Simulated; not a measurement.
# CoCl2 (R-3m): one cell under locks on the spin (series 3), part 2 of 2

Task: run CoCl2 (R-3m) at one cell with the spin set up in several ways. Cell and atoms stay fixed.

DFT PBEsol+U (U_eff = 7 eV on Co d), plane waves, PAW. Earlier steps stand in the parts before.

## Step 4: Total moment locked, 0.75 μB per cell

The COD entry's cell or inner coordinates are ideal or old and differ from later refinements, so a difference from it is no clean test against experiment.

File input.yaml:

```yaml
crystal:
  lattice:
    - [1.77199906, 1.02306413, 5.80999978]
    - [-1.77199906, 1.02306413, 5.80999978]
    - [0.0, -2.04612827, 5.80999978]
  atoms:
    - { symbol: Co, position: [0.0, 0.0, 0.0], spin: 0.75 }
    - { symbol: Cl, position: [0.25, 0.25, 0.25] }
    - { symbol: Cl, position: [0.75, 0.75, 0.75] }
basis:
  ecutwfc: 420
  ecutrho_ratio: 4
kpoints:
  mp_grid: { grid: [6, 6, 6] }
hamiltonian:
  xc: pbesol
  hubbard: { sites: [{ site: 0, l: d, u_eff: 7.0 }] }
scf:
  occupations: { method: gaussian, width: 0.05 }
  lower_state_search: "off"
  max_iter: 150
output:
  forces: true
  stress: true
  eigenvalues: true
  populations: true
  hubbard: { sites: [{ site: 0, l: d }] }
magnetization:
  spin_polarized: true
  initial_magnetization: 0.75
  spin_locking: { lock_magnetization: hard }
```

The lock stays on to the end, so the result is a constrained state.

Run with:

```sh
$ dft run input.yaml --threads 2 --pin off --max-ram 3072MiB --backend cpu --events-out ev --progress --plain --runs-dir out
```

Log:

```text
Warning: output.stress: scf.convergence.dr2_threshold = 1e-7 eV (the SCF's general default) is looser than the 3e-10 eV advised for a printed stress (1e-10 eV for each atom of the cell: 3). What an SCF threshold leaves in a stress goes as its square root, and in the free energy as the threshold itself, and one threshold admits the most on a small cell: of the crystals measured, under no hybrid functional and no lock of the moments, on runs that ended without the residual-converged pass, on stresses that held no estimate of that error, the worst erred by over 100 MPa in a component at 1e-7 eV an atom and by under 5 at 1e-10. Set scf.convergence.dr2_threshold to 3e-10 eV or tighter. The threshold is an SCF's pass mark: one that does not reach it within its budget of iterations ends unconverged, or closes short of it on a stop that the run arms, and scf.convergence.dr2_threshold's page says what that costs each kind of run
Warning: RAYON_NUM_THREADS=2 ignored (pool sized by the plan → 2); use --threads N
basis.fft_grid_basis auto: the FFT boxes are laid along the combinations [[1, 0, -1], [0, 1, -1], [0, 0, 1]] of the cell's own vectors, 3.544, 3.544 and 6.160 Å long. The dense box has 24×24×45 points. Along the cell's own vectors, as sized, it would have 45×45×45, 3.52 times as many. Of the 12 symmetry operations that the crystal satisfies within crystal.symmetry.tolerance (time reversal apart; of a slab, those that keep its plane) the dense box along the cell's own vectors carries 12, and the one as laid loses 8 of those. basis.fft_grid_basis: typed keeps the cell's own vectors: state it where this run's energies or levels are differenced outside the engine with another run's, or held beside a run that keeps those vectors.
Co: projections on atomic orbitals take those of the free atom [Ne] 3s2 3p6 3d7 4s2, of charge +0.00 (hamiltonian.pseudopotentials.projection_atoms); the dataset's partial waves leave at most 1.4e-6 of an orbital's norm unspanned inside its sphere
Cl: projections on atomic orbitals take those of the free atom [Ne] 3s2 3p5, of charge +0.00 (hamiltonian.pseudopotentials.projection_atoms); the dataset's partial waves leave at most 2.1e-7 of an orbital's norm unspanned inside its sphere
Engine: dft, x86_64-unknown-linux-gnu
Pseudopotentials: kind: paw
Pseudopotential: Co, paw, valence charge 17, recommended cutoff 420 eV (normal), Co.paw
Pseudopotential: Cl, paw, valence charge 7, recommended cutoff 420 eV (normal), Cl.paw
Functional definition: PBEsol
  exchange = pbesol_x
  correlation = pbesol_c
Crystal: 3 atoms, lattice volume = 63.197 Å³
Basis set: ecut = 420 eV, 1219 PW (Γ), FFT grids on a1−a3, a2−a3, a3, exchange–correlation on 48×48×90 points (8 copies of the dense FFT grid, shifted against one another)
Bands: 20, of which v1, the nominal top of the filled ones, is band 16 counted from 1 (15 counted from 0)
Symmetry: 12 space group operations
Space group: R-3m (ITA 166), of the structure as read, at distance tolerance 4.0e-5 Å
Magnetic group: BNS 166.97 (UNI 1327), of the structure as read, at distance tolerance 4.0e-5 Å
k-points: 32 of 216
Non-local potential: Co, projectors of the file, l = 0: 3, l = 1: 2, l = 2: 3, l = 3: 1
Non-local potential: Cl, projectors of the file, l = 0: 2, l = 1: 2, l = 2: 2
PAW form: soft (Blöchl's): semilocal exchange-correlation on the pseudo side does not see the compensation charge
PAW frozen core: Co, regenerated for the run's functional, and the local potential with it (the file was generated under x = pbe(κ = 0.804, μ = 0.2195149727645171), c = pbe(β = 0.06672455060314922))
PAW frozen core: Cl, regenerated for the run's functional, and the local potential with it (the file was generated under x = pbe(κ = 0.804, μ = 0.2195149727645171), c = pbe(β = 0.06672455060314922))
PAW one-centre angular grid: Co, 590 points (default); XC on 64 Gauss nodes
PAW one-centre angular grid: Cl, 110 points (default); XC on 64 Gauss nodes
Initial density: superposition of atomic densities (chi_scale 0.1, normalization cell, long waves kept (reshape's long-wave potential 0.27 eV rms))
Starting moments: Σ|m| = 0.75 μB on 1 of 3 sites
Initial wavefunctions: pseudopotential atomic-orbital guess
Functional: x = pbesol(κ = 0.804, μ = 0.12345679012345678), c = pbesol(β = 0.046)
SCF iter   1: F=—  HF=-7228.232914 eV  |F-HF|=—  |Δ(HF+E_count)|=         —  Δρ=2.58e-1 (↑1.82e-1 ↓2.58e-1)  dr2=1.29e2  dr2_m=8.53e-1  M=0.750 μB ∫|m|=0.751 μB  β_m=0.30  ethr=3.10e-3  ⟨swp⟩=5.1  Hψ=5766  notcnv=0
preconditioner: auto → Kerker (q_TF=auto, 2.423 Å⁻¹)  [metal: Δε(μ)=0.013 eV  Ē_g=11.830 eV  σ=0.050 eV  W_gap=0.14  n_scr=16 (ndim 8)  ℏωp=22.4 eV  f_vac=0.043  D(μ)=3.81/eV (n_scr^D=36)]
spin=Collinear: Kerker preconditioning applied to the charge; magnetization (m = ρ↑ − ρ↓) channel mixes plain (no charge-response kernel on spin).
SCF iter   2: F=—  HF=-7211.647317 eV  |F-HF|=—  |Δ(HF+E_count)|=    1.66e1  Δρ=6.39e-2 (↑4.46e-2 ↓6.39e-2)  dr2=5.51e0  dr2_m=1.21e-1  M=0.750 μB ∫|m|=0.778 μB  β_m=0.29  ethr=3.10e-3  ⟨swp⟩=3.9  Hψ=3916  notcnv=0  defer=26
SCF iter   3: F=—  HF=-7211.073580 eV  |F-HF|=—  |Δ(HF+E_count)|=   5.74e-1  Δρ=4.30e-2 (↑2.74e-2 ↓4.30e-2)  dr2=3.42e0  dr2_m=1.83e-1  M=0.750 μB ∫|m|=0.876 μB  β_m=0.62  ethr=3.10e-3  ⟨swp⟩=2.3  Hψ=3061  notcnv=0  defer=14
SCF iter   4: F=—  HF=-7212.520577 eV  |F-HF|=—  |Δ(HF+E_count)|=    1.45e0  Δρ=4.65e-2 (↑3.80e-2 ↓4.65e-2)  dr2=2.43e0  dr2_m=1.63e-2  M=0.750 μB ∫|m|=1.318 μB  β_m=0.70  ethr=3.10e-3  ⟨swp⟩=3.1  Hψ=2586  notcnv=0  defer=14
SCF iter   5: F=—  HF=-7212.431914 eV  |F-HF|=—  |Δ(HF+E_count)|=   8.87e-2  Δρ=2.37e-2 (↑6.88e-3 ↓2.37e-2)  dr2=3.59e-1  dr2_m=4.85e-2  M=0.750 μB ∫|m|=1.501 μB  β_m=0.68  ethr=3.10e-3  ⟨swp⟩=2.2  Hψ=2333  notcnv=0  defer=12
SCF iter   6: F=—  HF=-7212.434727 eV  |F-HF|=—  |Δ(HF+E_count)|=   2.81e-3  Δρ=1.49e-2 (↑1.49e-2 ↓6.97e-3)  dr2=9.54e-2  dr2_m=6.64e-2  M=0.750 μB ∫|m|=1.735 μB  β_m=0.84  ethr=1.16e-3  ⟨swp⟩=2.5  Hψ=2549  notcnv=0  defer=3
SCF iter   7: F=—  HF=-7212.477073 eV  |F-HF|=—  |Δ(HF+E_count)|=   4.23e-2  Δρ=3.72e-3 (↑1.38e-3 ↓3.72e-3)  dr2=3.48e-2  dr2_m=1.00e-3  M=0.750 μB ∫|m|=2.060 μB  β_m=0.84  ethr=3.08e-4  ⟨swp⟩=2.8  Hψ=2247  notcnv=0  defer=6
SCF iter   8: F=—  HF=-7212.462114 eV  |F-HF|=—  |Δ(HF+E_count)|=   1.50e-2  Δρ=4.63e-3 (↑4.63e-3 ↓3.59e-3)  dr2=1.27e-3  dr2_m=9.53e-3  M=0.750 μB ∫|m|=2.126 μB  β_m=0.92  ethr=1.12e-4  ⟨swp⟩=2.3  Hψ=2000  notcnv=0  defer=9
SCF iter   9: F=—  HF=-7212.471682 eV  |F-HF|=—  |Δ(HF+E_count)|=   9.57e-3  Δρ=3.48e-3 (↑1.69e-3 ↓3.48e-3)  dr2=1.50e-3  dr2_m=3.79e-3  M=0.750 μB ∫|m|=2.051 μB  β_m=0.86  ethr=4.11e-6  ⟨swp⟩=2.1  Hψ=2424  notcnv=0  defer=8
SCF iter  10: F=—  HF=-7212.477101 eV  |F-HF|=—  |Δ(HF+E_count)|=   5.42e-3  Δρ=1.16e-3 (↑4.31e-4 ↓1.16e-3)  dr2=1.19e-3  dr2_m=8.96e-5  M=0.750 μB ∫|m|=1.976 μB  β_m=0.93  ethr=4.11e-6  ⟨swp⟩=2.8  Hψ=2212  notcnv=0  defer=8
SCF iter  11: F=—  HF=-7212.477298 eV  |F-HF|=—  |Δ(HF+E_count)|=   1.97e-4  Δρ=1.84e-4 (↑1.84e-4 ↓1.70e-4)  dr2=1.27e-5  dr2_m=1.61e-5  M=0.750 μB ∫|m|=1.964 μB  β_m=0.96  ethr=3.83e-6  ⟨swp⟩=2.3  Hψ=2185  notcnv=0  defer=8
SCF iter  12: F=—  HF=-7212.477347 eV  |F-HF|=—  |Δ(HF+E_count)|=   4.92e-5  Δρ=6.23e-5 (↑6.23e-5 ↓4.38e-5)  dr2=1.20e-6  dr2_m=1.36e-6  M=0.750 μB ∫|m|=1.959 μB  β_m=0.98  ethr=4.10e-8  ⟨swp⟩=2.1  Hψ=2146  notcnv=0  defer=8
SCF iter  13: F=—  HF=-7212.477358 eV  |F-HF|=—  |Δ(HF+E_count)|=   1.09e-5  Δρ=7.73e-5 (↑7.30e-5 ↓7.73e-5)  dr2=7.53e-6  dr2_m=8.42e-7  M=0.750 μB ∫|m|=1.958 μB  β_m=0.98  ethr=3.86e-9  ⟨swp⟩=2.0  Hψ=2295  notcnv=0  defer=8
SCF iter  14: F=—  HF=-7212.477369 eV  |F-HF|=—  |Δ(HF+E_count)|=   1.09e-5  Δρ=9.63e-5 (↑9.63e-5 ↓5.23e-5)  dr2=5.08e-6  dr2_m=1.57e-6  M=0.750 μB ∫|m|=1.959 μB  β_m=0.99  ethr=3.86e-9  ⟨swp⟩=2.1  Hψ=2308  notcnv=0  defer=7
SCF iter  15: F=—  HF=-7212.477389 eV  |F-HF|=—  |Δ(HF+E_count)|=   1.96e-5  Δρ=4.22e-5 (↑2.78e-5 ↓4.22e-5)  dr2=1.73e-6  dr2_m=3.34e-7  M=0.750 μB ∫|m|=1.960 μB  β_m=1.00  ethr=3.86e-9  ⟨swp⟩=2.3  Hψ=2373  notcnv=0  defer=7
SCF iter  16: F=—  HF=-7212.477403 eV  |F-HF|=—  |Δ(HF+E_count)|=   1.46e-5  Δρ=4.82e-5 (↑1.88e-5 ↓4.82e-5)  dr2=1.91e-6  dr2_m=1.63e-7  M=0.750 μB ∫|m|=1.961 μB  β_m=0.97  ethr=3.86e-9  ⟨swp⟩=2.5  Hψ=2419  notcnv=0  defer=7
SCF iter  17: F=-7212.477405 eV  HF=-7212.477405 eV  |F-HF|=1.09e-7  |Δ(HF+E_count)|=   2.04e-6  Δρ=4.37e-6 (↑4.25e-6 ↓4.37e-6)  dr2=4.54e-8  dr2_m=3.02e-9  M=0.750 μB ∫|m|=1.960 μB  ethr=3.23e-10  ⟨swp⟩=4.1  Hψ=6347  notcnv=0
SCF 1 converged in 17 iterations: F = -7212.477405 eV  dr2 = 4.54e-8
SCF converged after 17 iterations
Stability checked in part: among states of this total moment the steps that led to this state did not find it unstable. No probe was made; neither looks for a lower state of another moment (fixed_total_moment; see scf.lower_state_search)
Magnetization: 0.7500 μB (15.8750 up, 15.1250 down)
Absolute magnetization: 1.9582 μB (∫|ρ↑−ρ↓|, with the PAW one-centre terms)
Spin contamination: 0.4617 ħ² per cell (⟨S²⟩ above its minimum at these occupations)
Per-site moments (μB) at R_I (Å): [(1.3042180208216931, 1.0350706730729946), (-0.25184811556456516, 1.0350706730729946), (-0.2518481155645653, 1.0350706730729946)]
Free energy (F): -7212.477405 eV
Harris-Foulkes:  -7212.477405 eV  (|F-HF|=1.09e-7)
Internal energy: -7212.470417 eV  (E = F + TS)
E sigma→0 (E₀):  -7212.473911 eV
Entropy (-TS):   -0.006988 eV (-2.329 meV/atom)
Fermi energy:    6.882982 (↑ 4.323292, ↓ 9.442671) eV
--- Per-component energies (eV) ---
  E_band       = -486.445884
  E_kinetic    = 763.030104
  E_local      = -5266.006360  (includes V_loc(G=0)·N_el)
  E_nonlocal   = 530.966468
  E_hartree    = 2220.273824
  E_xc         = -362.553274
  E_vxc        = -437.782914  (∫ρ·V_xc dr)
  E_hubbard    = 2.034734  (on-site DFT+U / exact-exchange correction)
  E_vhub       = -23.019909  (the Hubbard potential's part of the band-sum identity)
  E_paw        = -2773.928120  (= ΣΔE_a)
  E_vpaw       = -494.178069  (= ΣTr[D̂ρ^β])
  E_aug_tail   = 0.000256  (compensation charges beyond the density's cutoff)
  E_ewald      = -2326.633333
  E_core_change = 0.345283  (= ΣΔE_core)
  E_smearing   = -0.006988  (= −TS)
  E_closure    = -0.000000  (closes the sum)
  Σ components = -7212.477405   (vs F -7212.477405, Δ=0.00e0)
--- Forces (eV/Å), atoms counted from 1 ---
  atom   1  Co    -0.00000000     0.00000000     0.00000000
  atom   2  Cl     0.00000000    -0.00000000     1.14298635
  atom   3  Cl     0.00000000     0.00000000    -1.14298635
  max |Σ_I F_I| component: 2.41e-31 eV/Å
--- Stress (GPa, compression-positive) ---
       -7.086231       0.000000       0.000000
        0.000000      -7.086231       0.000000
        0.000000       0.000000      -8.560898
  P = ⅓ Tr σ = -7.5778 GPa (-75.778 kbar)
--- Band table (eV; the first three rows and the last of 64) ---
  k-point 0 ↑: bands = ["-88.5090", "-52.0220", "-51.9633", "-51.9633", "-10.4538", "-9.6351", "-0.5558", "0.8496", "0.8496", "1.6626", "1.6626", "2.1484", "3.4047", "3.4047", "3.4391", "4.6305", "4.6305", "8.8706", "10.8864", "14.1383"]
  k-point 1 ↑: bands = ["-88.5089", "-52.0219", "-51.9642", "-51.9635", "-10.2859", "-9.5926", "-0.2627", "0.6986", "0.9453", "1.3828", "1.5400", "1.9992", "2.8737", "3.1678", "3.3409", "4.3300", "4.5109", "9.8647", "11.8617", "13.0808"]
  k-point 2 ↑: bands = ["-88.5089", "-52.0217", "-51.9660", "-51.9640", "-9.9003", "-9.5208", "0.0899", "0.4981", "0.7334", "0.9504", "1.6435", "1.8507", "2.0459", "2.7288", "2.9512", "4.2350", "4.4135", "10.7263", "11.9003", "13.6875"]
  k-point 31 ↓: bands = ["-86.9897", "-50.4935", "-50.4856", "-50.4856", "-10.4887", "-10.2193", "0.2601", "1.7051", "1.8708", "1.8708", "2.9028", "2.9995", "2.9995", "3.1445", "3.1445", "9.5354", "9.5354", "10.2895", "10.9624", "14.6087"]
Occupation matrices written to <dir>
--- Löwdin populations: 3 sites ---
  site symbol       q [e]    m [muB]
     0     Co     16.2720     1.3669
     1     Cl      7.2850    -0.3095
     2     Cl      7.2850    -0.3095
  spilling = 0.005094 (of n_electrons = 31.000000)
--- Occupation matrices: 1 shell (run DFT+U table (all-electron-ortho-atomic); ε = 5.82e-3) ---
  Co0 d_3D: site group D3d (-3m)
  Co0 d_3D up     Tr n = 4.5490  λ = 0.789 0.789 0.990 0.990 0.990  [2× xz 0.33 (Eg 1.00) Eg(1.00) | 3× z2 0.33 (T2g 1.00) Eg(0.67)]
  Co0 d_3D dn     Tr n = 3.1908  λ = 0.109 0.109 0.991 0.991 0.992  [2× xz 0.34 (Eg 1.00) Eg(1.00) | 3× z2 0.33 (T2g 1.00) Eg(0.67)]
  Tr n, λ and their labels are of the run-group-symmetrised matrices; stabiliser: 12 of 24 elements of G0×{1,Θ} (closed), max defect 3.5e-15 at τ = 1.2e-3
```

Wall time 3.8 s (2 threads of Intel Xeon Platinum 8488C (Sapphire Rapids), shared host); peak memory 0.47 GiB.

Result: no gap, pressure -7.6 GPa, moments in spheres Co 1.30; Cl -0.25 μB, largest force component 1.14 eV/Å, 12 symmetry operations imposed.

How the shells are filled (orbitals counted by the eigenvalues of the occupation matrices):

```csv
shell,channel,electrons,over 0.8,0.2 to 0.8,under 0.2
Co 3d (atom 1),up,4.55,3,2,0
Co 3d (atom 1),down,3.19,3,0,2
```

## Step 5: All runs side by side

The summary covers parts 1 to 2.

Energies count from the lowest free state and have the smearing extrapolated to zero.

| start | energy (meV/atom) | gap (eV) | pressure (GPa) | largest moment (μB) | SCF cycles | time |
| --- | --- | --- | --- | --- | --- | --- |
| ferromagnetic start, free, symmetry kept, no search (earlier series) | 0.0 | 3.78 | -2.8 | 2.74 | 17 | 4.9 s |
| ferromagnetic start, free, default search | 0.0 | 3.78 | -2.8 | 2.74 | 20 | 20 s |
| total moment held at first, then free, 1.50 μB per cell | 0.0 | 3.78 | -2.8 | 2.74 | 22 | 4.5 s |
| total moment locked, 0.75 μB per cell [held] | 756.1 | metal | -7.6 | 1.30 | 17 | 3.8 s |

The 3 free runs end within about 1 meV/atom of each other. The run with the program's default settings reaches the lowest one found. Only the magnetic starts listed were tried; the real order may differ or need a larger cell, so the ranking holds for this cell alone. The cheapest of the held states, «total moment locked, 0.75 μB per cell», lies +756 meV/atom from the lowest free state; part of that can come from another filling of the orbitals. The lowest state found need not be the ground state, and the geometry wasn't relaxed for any of them.
